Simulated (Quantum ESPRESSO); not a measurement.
# HfTe2 (P-3m1) in Quantum ESPRESSO: reference runs

Aim: a first look at HfTe2 with PBE, on the cell as given and on a disturbed one.

Everything below comes from runs of Quantum ESPRESSO 7.5. Logs are shortened: lines on timing, memory, paths and dates and some standing lists are left out, and cuts for length are marked.

## Step 1: The crystal as given

Symmetry: P-3m1, No. 164, trigonal system. Conventional cell: a = 3.992 Å, b = 3.992 Å, c = 7.032 Å, α = 90.00°, β = 90.00°, γ = 120.00°. Hf (site symmetry -3m) has 6 Te at 2.89 Å as nearest neighbours. Te (site symmetry 3m) is surrounded by 3 Hf at 2.89 Å.

The cell is a database's computed one.

## Step 2: Single point, PBE

pw.in reads:

```
&CONTROL
  calculation = 'scf'
  prefix = 'pwscf'
  outdir = './tmp'
  pseudo_dir = './pseudo'
  tprnfor = .true.
  tstress = .true.
  disk_io = 'low'
/
&SYSTEM
  ibrav = 0
  nat = 3
  ntyp = 2
  ecutwfc = 60
  ecutrho = 440
  nbnd = 19
  occupations = 'smearing'
  smearing = 'fd'
  degauss = 0.00367493
/
&ELECTRONS
  conv_thr = 6d-10
  electron_maxstep = 120
  mixing_beta = 0.5
/
ATOMIC_SPECIES
Hf   178.4900 Hf-sp.oncvpsp.upf
Te   127.6000 Te_pbe_v1.uspp.F.UPF
CELL_PARAMETERS angstrom
   3.9924001523    0.0000000000    0.0000000000
  -1.9962000762    3.4575199540    0.0000000000
   0.0000000000    0.0000000000    7.0323627100
ATOMIC_POSITIONS crystal
Hf     0.0000000000    0.0000000000    0.0000000000
Te     0.6666666667    0.3333333333    0.7526993500
Te     0.3333333333    0.6666666667    0.2473006500
K_POINTS automatic
8 8 4 0 0 0
```

pp_density.in reads:

```
&INPUTPP
  prefix = 'pwscf'
  outdir = './tmp'
  filplot = 'density.dat'
  plot_num = 0
/
&PLOT
  nfile = 1
  filepp(1) = 'density.dat'
  iflag = 3
  output_format = 6
  fileout = 'density.cube'
/
```

pp_potential.in reads:

```
&INPUTPP
  prefix = 'pwscf'
  outdir = './tmp'
  filplot = 'potential.dat'
  plot_num = 11
/
&PLOT
  nfile = 1
  filepp(1) = 'potential.dat'
  iflag = 3
  output_format = 6
  fileout = 'potential.cube'
/
```

Potentials or basis: SSSP 1.3 efficiency PBE.

Command:

```console
$ OMP_NUM_THREADS=1 pw.x -in pw.in > pw.out
$ OMP_NUM_THREADS=1 pp.x -in pp_density.in > pp_density.out
$ OMP_NUM_THREADS=1 pp.x -in pp_potential.in > pp_potential.out
```

pw.out:

```text
This program is part of the open-source Quantum ESPRESSO suite
     for quantum simulation of materials; please cite
[... 6 lines left out ...]
     using ibrav=0 with symmetry is DISCOURAGED, use correct ibrav instead

     Subspace diagonalization in iterative solution of the eigenvalue problem:
     a serial algorithm will be used

     G-vector sticks info
     --------------------
     sticks:   dense  smooth     PW     G-vecs:    dense   smooth      PW
     Sum        1735     955    265               101999    41147    6323

     Using Slab Decomposition

     bravais-lattice index     =            0
     lattice parameter (alat)  =       7.5445  a.u.
     unit-cell volume          =     655.0834 (a.u.)^3
     number of atoms/cell      =            3
     number of atomic types    =            2
     number of electrons       =        24.00
     number of Kohn-Sham states=           19
     kinetic-energy cutoff     =      60.0000  Ry
     charge density cutoff     =     440.0000  Ry
     scf convergence threshold =      6.0E-10
     mixing beta               =       0.5000
     number of iterations used =            8  plain     mixing
     Exchange-correlation= SLA  PW   PBE  PBE
                           (   1   4   3   4   0   0   0)

     celldm(1)=   7.544543  celldm(2)=   0.000000  celldm(3)=   0.000000
     celldm(4)=   0.000000  celldm(5)=   0.000000  celldm(6)=   0.000000

     crystal axes: (cart. coord. in units of alat)
               a(1) = (   1.000000   0.000000   0.000000 )
               a(2) = (  -0.500000   0.866025   0.000000 )
               a(3) = (   0.000000   0.000000   1.761437 )

     reciprocal axes: (cart. coord. in units 2 pi/alat)
               b(1) = (  1.000000  0.577350 -0.000000 )
               b(2) = (  0.000000  1.154701  0.000000 )
               b(3) = (  0.000000 -0.000000  0.567718 )

     PseudoPot. # 1 for Hf read from file:
     Hf-sp.oncvpsp.upf
     Pseudo is Norm-conserving + core correction, Zval = 12.0
     Generated using ONCVPSP code by D. R. Hamann
     Using radial grid of 1656 points,  8 beta functions with:
                l(1) =   0
                l(2) =   0
                l(3) =   1
                l(4) =   1
                l(5) =   2
                l(6) =   2
                l(7) =   3
                l(8) =   3

     PseudoPot. # 2 for Te read from file:
     Te_pbe_v1.uspp.F.UPF
     Pseudo is Ultrasoft + core correction, Zval =  6.0
     Generated by new atomic code, or converted to UPF format
     Using radial grid of  891 points,  5 beta functions with:
                l(1) =   0
                l(2) =   0
                l(3) =   1
                l(4) =   1
                l(5) =   2
     Q(r) pseudized with  6 coefficients,  rinner =    1.800   1.800   1.800
                                                       1.800   1.800

     atomic species   valence    mass     pseudopotential
     Hf               12.00   178.49000     Hf( 1.00)
     Te                6.00   127.60000     Te( 1.00)

     12 Sym. Ops., with inversion, found

   Cartesian axes

     site n.     atom                  positions (alat units)
         1        Hf     tau(   1) = (   0.0000000   0.0000000   0.0000000  )
         2        Te     tau(   2) = (   0.5000000   0.2886751   1.3258327  )
         3        Te     tau(   3) = (  -0.0000000   0.5773503   0.4356046  )

     number of k points=    35  Fermi-Dirac smearing, width (Ry)=  0.0037
                       cart. coord. in units 2pi/alat
        k(    1) = (   0.0000000   0.0000000   0.0000000), wk =   0.0078125
        k(    2) = (   0.0000000   0.0000000   0.1419295), wk =   0.0156250
        k(    3) = (   0.0000000   0.0000000  -0.2838591), wk =   0.0078125
        k(    4) = (   0.0000000   0.1443376   0.0000000), wk =   0.0468750
        k(    5) = (   0.0000000   0.1443376   0.1419295), wk =   0.0468750
        k(    6) = (   0.0000000   0.1443376  -0.2838591), wk =   0.0468750
[... 27 lines left out ...]
        k(   34) = (  -0.1250000   0.3608439  -0.1419295), wk =   0.0937500
        k(   35) = (  -0.1250000   0.5051815  -0.1419295), wk =   0.0937500

     Dense  grid:   101999 G-vectors     FFT dimensions: (  54,  54,  90)

     Smooth grid:    41147 G-vectors     FFT dimensions: (  40,  40,  72)

     Initial potential from superposition of free atoms

     starting charge      23.9977, renormalised to      24.0000
     Starting wfcs are   18 randomized atomic wfcs +    1 random wfcs

     Self-consistent Calculation

     iteration #  1     ecut=    60.00 Ry     beta= 0.50
     Davidson diagonalization with overlap
     ethr =  1.00E-02,  avg # of iterations =  4.9

     Threshold (ethr) on eigenvalues was too large:
     Diagonalizing with lowered threshold

     Davidson diagonalization with overlap
     ethr =  3.38E-04,  avg # of iterations =  2.5

     total energy              =    -165.99267305 Ry
     estimated scf accuracy    <       0.08083536 Ry
[... 57 lines left out ...]
     iteration # 10     ecut=    60.00 Ry     beta= 0.50
     Davidson diagonalization with overlap
     ethr =  2.01E-11,  avg # of iterations =  1.1

     End of self-consistent calculation

          k = 0.0000 0.0000 0.0000 (  5145 PWs)   bands (ev):

   -55.9620 -24.5298 -24.5287 -24.5287  -5.0013  -3.7262   2.1229   4.8691
     4.8691   6.8298   7.3595   7.3595   7.9474   7.9725   7.9725  11.0353
    11.0353  11.2030  11.4083
[... 63 lines left out ...]
   -55.9607 -24.5825 -24.5413 -24.5185  -3.8309  -3.5818   2.4718   3.2256
     4.5655   4.8240   5.5696   6.0092   7.1340   9.3807   9.5142  10.9232
    11.0181  11.2230  11.7644

          k = 0.0000-0.5774 0.0000 (  5130 PWs)   bands (ev):

   -55.9605 -24.5916 -24.5435 -24.5166  -3.6284  -3.4818   2.0635   3.6126
     4.4531   4.7292   4.8610   5.7901   7.1894   9.4561   9.4619  10.4542
    11.6703  11.7138  13.0024

          k = 0.0000-0.5774 0.1419 (  5136 PWs)   bands (ev):

   -55.9605 -24.5916 -24.5435 -24.5166  -3.6725  -3.4284   2.0286   3.3424
     4.4463   4.7933   5.2588   5.9064   7.1339   9.4580   9.4601  10.4250
    11.3422  11.7287  12.1716

          k = 0.0000-0.5774-0.2839 (  5152 PWs)   bands (ev):

   -55.9605 -24.5916 -24.5435 -24.5166  -3.7024  -3.3891   1.9929   3.1581
     4.4878   4.7365   5.7200   6.0142   7.0026   9.4579   9.4732  10.7979
    10.9388  11.0798  12.2705

          k = 0.1250 0.2165 0.0000 (  5133 PWs)   bands (ev):
[... 103 lines left out ...]
   -55.9607 -24.5825 -24.5413 -24.5185  -3.8186  -3.6020   2.6089   3.3776
     4.4510   4.9014   5.0429   5.8723   7.2786   9.3580   9.3749  10.9241
    11.3468  12.1402  12.5409

          k =-0.1250 0.3608-0.1419 (  5147 PWs)   bands (ev):

   -55.9609 -24.5727 -24.5431 -24.5199  -4.0021  -3.6176   3.1626   3.3399
     4.2495   4.7935   5.2409   5.6159   8.0521   8.6964   9.5545  10.4582
    11.5797  12.4321  13.1952

          k =-0.1250 0.5052-0.1419 (  5141 PWs)   bands (ev):

   -55.9605 -24.5866 -24.5485 -24.5166  -3.6058  -3.5121   2.3356   3.3737
     4.5108   4.6612   4.9550   5.2004   7.8783   9.2056   9.4662  10.5583
    11.1364  12.4141  12.6527

     the Fermi energy is     7.0818 ev

!    total energy              =    -166.01082651 Ry
     estimated scf accuracy    <          6.1E-11 Ry
     smearing contrib. (-TS)   =      -0.00044000 Ry
     internal energy E=F+TS    =    -166.01038651 Ry

     The total energy is F=E-TS. E is the sum of the following terms:
     one-electron contribution =     -62.30838566 Ry
     hartree contribution      =      37.52765173 Ry
     xc contribution           =     -57.39717909 Ry
     ewald contribution        =     -83.83247349 Ry

     convergence has been achieved in  10 iterations

     Forces acting on atoms (cartesian axes, Ry/au):

     atom    1 type  1   force =    -0.00000000    0.00000000    0.00000000
     atom    2 type  2   force =     0.00000000    0.00000000   -0.00884092
     atom    3 type  2   force =     0.00000000    0.00000000    0.00884092

     Total force =     0.012503     Total SCF correction =     0.000002

     Computing stress (Cartesian axis) and pressure

          total   stress  (Ry/bohr**3)                   (kbar)     P=        6.79
   0.00001940   0.00000000   0.00000000            2.85        0.00        0.00
   0.00000000   0.00001940   0.00000000            0.00        2.85        0.00
   0.00000000   0.00000000   0.00009962            0.00        0.00       14.65

=------------------------------------------------------------------------------=
   JOB DONE.
=------------------------------------------------------------------------------=
```

pp_density.out:

```text
This program is part of the open-source Quantum ESPRESSO suite
     for quantum simulation of materials; please cite
         "P. Giannozzi et al., J. Phys.:Condens. Matter 21 395502 (2009);
         "P. Giannozzi et al., J. Phys.:Condens. Matter 29 465901 (2017);
         "P. Giannozzi et al., J. Chem. Phys. 152 154105 (2020);
     in publications or presentations arising from this work. More details at

     IMPORTANT: XC functional enforced from input :
     Exchange-correlation= PBE
                           (   1   4   3   4   0   0   0)
     Any further DFT definition will be discarded
     Please, verify this is what you really want

     G-vector sticks info
     --------------------
     sticks:   dense  smooth     PW     G-vecs:    dense   smooth      PW
     Sum        1735     955    265               101999    41147    6323

     Using Slab Decomposition

     Calling punch_plot, plot_num =   0
     Writing data to file  density.dat
     Reading data from file  density.dat

     Writing data to be plotted to file density.cube
     Plot Type: 3D                     Output format: Gaussian cube

=------------------------------------------------------------------------------=
   JOB DONE.
=------------------------------------------------------------------------------=
```

pp_potential.out:

```text
This program is part of the open-source Quantum ESPRESSO suite
     for quantum simulation of materials; please cite
         "P. Giannozzi et al., J. Phys.:Condens. Matter 21 395502 (2009);
         "P. Giannozzi et al., J. Phys.:Condens. Matter 29 465901 (2017);
         "P. Giannozzi et al., J. Chem. Phys. 152 154105 (2020);
     in publications or presentations arising from this work. More details at

     IMPORTANT: XC functional enforced from input :
     Exchange-correlation= PBE
                           (   1   4   3   4   0   0   0)
     Any further DFT definition will be discarded
     Please, verify this is what you really want

     G-vector sticks info
     --------------------
     sticks:   dense  smooth     PW     G-vecs:    dense   smooth      PW
     Sum        1735     955    265               101999    41147    6323

     Using Slab Decomposition

     Calling punch_plot, plot_num =  11
     Writing data to file  potential.dat
     Reading data from file  potential.dat

     Writing data to be plotted to file potential.cube
     Plot Type: 3D                     Output format: Gaussian cube

=------------------------------------------------------------------------------=
   JOB DONE.
=------------------------------------------------------------------------------=
```

Wall time 1.7 min (1 thread of AMD EPYC 7R43 (Zen 3), shared host); peak memory 0.38 GiB.

What came out:

| Quantity | Value |
| --- | --- |
| Free energy | -2258.6924 eV |
| Pressure | 0.7 GPa |
| Largest force | 0.227 eV/Å |
| Band gap on the k mesh | none (metal or under the smearing width) |

Forces on the atoms (eV/Å):
```
Hf   0.000  0.000  0.000
Te   0.000  0.000 -0.227
Te   0.000  0.000  0.227
```

Stress tensor (GPa, compression positive):
```
0.29 0.00 0.00
0.00 0.29 0.00
0.00 0.00 1.47
```

Levels at points of the mesh, in eV from the Fermi level:
```tsv
k point	band 8	band 9	band 10	band 11	band 12	band 13	band 14	band 15	band 16	band 17
(0.00, 0.00, 0.00)	-2.21	-2.21	-0.25	0.28	0.28	0.87	0.89	0.89	3.95	3.95
(0.00, 0.00, -0.50)	-2.22	-2.18	-2.18	0.15	0.15	0.87	0.87	1.34	4.30	4.30
(0.00, -0.50, 0.00)	-3.47	-2.63	-2.35	-2.22	-1.29	0.11	2.37	2.38	3.37	4.59
(0.00, -0.50, -0.50)	-3.92	-2.59	-2.35	-1.36	-1.07	-0.08	2.38	2.39	3.72	3.86
```

Caveat: this functional lacks dispersion, which binds the layers, so the pressure and a relaxed spacing across them are unreliable.

## Step 3: Single point, PBE (atoms moved at random, drawn with an rms of 0.05 Å)

Changes to pw.in since step 2:

```diff
@@ -7,3 +7,3 @@
   tstress = .true.
-  disk_io = 'low'
+  disk_io = 'nowf'
 /
@@ -33,5 +33,5 @@
 ATOMIC_POSITIONS crystal
-Hf     0.0000000000    0.0000000000    0.0000000000
-Te     0.6666666667    0.3333333333    0.7526993500
-Te     0.3333333333    0.6666666667    0.2473006500
+Hf     0.0005530000    0.0053640000    0.0027710000
+Te     0.6697710000    0.3422280000    0.7454500000
+Te     0.3234780000    0.6718020000    0.2481980000
 K_POINTS automatic
```

Potentials or basis: SSSP 1.3 efficiency PBE.

Command:

```console
$ OMP_NUM_THREADS=1 pw.x -in pw.in > pw.out
```

Wall time 5.3 min (1 thread of AMD EPYC 7R43 (Zen 3), shared host); peak memory 0.5 GiB.

It converged, with:

| Item | Value |
| --- | --- |
| Free energy | -2258.6843 eV |
| Pressure | -0.2 GPa |
| Largest force | 0.495 eV/Å |
| Band gap on the k mesh | none (metal or under the smearing width) |

Forces in eV/Å, atoms in the order of the input:
```
Hf  -0.086  0.020 -0.487
Te  -0.067 -0.034  0.271
Te   0.153  0.014  0.216
```

Stress tensor (GPa, compression positive):
```
-0.44 -0.24  0.61
-0.24 -0.35  0.14
 0.61  0.14  0.05
```

Levels at points of the mesh, in eV from the Fermi level:
```csv
k point,band 9,band 10,band 11,band 12,band 13,band 14,band 15,band 16
"(0.00, 0.00, 0.00)",-2.10,-0.25,0.30,0.33,0.85,0.91,0.95,3.78
"(0.00, 0.00, -0.50)",-2.09,-2.06,0.17,0.18,0.89,0.93,1.33,4.17
"(0.00, -0.50, 0.00)",-2.61,-2.38,-2.15,-1.23,0.10,2.40,2.42,3.29
"(0.00, -0.50, -0.50)",-2.59,-2.28,-1.35,-0.99,-0.09,2.40,2.44,3.63
"(0.50, -0.50, 0.00)",-2.59,-2.40,-2.13,-1.24,0.09,2.39,2.41,3.28
"(-0.50, 0.00, 0.00)",-2.67,-2.33,-2.19,-1.23,0.11,2.41,2.44,3.29
"(0.50, -0.50, -0.50)",-2.59,-2.27,-1.36,-0.99,-0.10,2.39,2.43,3.65
"(-0.50, 0.00, -0.50)",-2.57,-2.32,-1.31,-0.99,-0.06,2.41,2.45,3.60
```

The run has no spin-orbit coupling, so splittings on Hf, Te are missing.
